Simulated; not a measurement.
Cell and atoms are relaxed with the symmetry kept. Start:

```xyz
4
Lattice="4.1569 0.0000 0.0000 0.0000 4.1569 0.0000 0.0000 0.0000 4.1569" Properties=species:S:1:pos:R:3 pbc="T T T"
Ti    2.0785    2.0785    0.0000
Ti    2.0785    0.0000    2.0785
Ti    0.0000    2.0785    2.0785
Sn    0.0000    0.0000    0.0000
```

The calculation used DFT PBE, scalar-relativistic, plane waves, PAW.

Settings: cutoff 420 eV, Γ-centred mesh 10×10×10 on the computed 4-atom cell, Gaussian smearing of 0.10 eV; no spin polarisation.

Task: What does it relax to?

Result: The volume goes up by 0.15 Å³/atom to 18.10 Å³/atom, and the energy falls by 0.4 meV/atom. Final structure:
```
CELL_PARAMETERS angstrom
4.16809 0.00000 0.00000
0.00000 4.16809 0.00000
0.00000 0.00000 4.16809
ATOMIC_POSITIONS crystal
Ti 0.50000 0.50000 0.00000
Ti 0.50000 0.00000 0.50000
Ti 0.00000 0.50000 0.50000
Sn 0.00000 0.00000 0.00000
```

A run of the PBE cell relaxation behind this (4 atoms in its input) needed 33 s of wall time on one thread of Arm Neoverse V1. The host was shared, and the program was a development build.
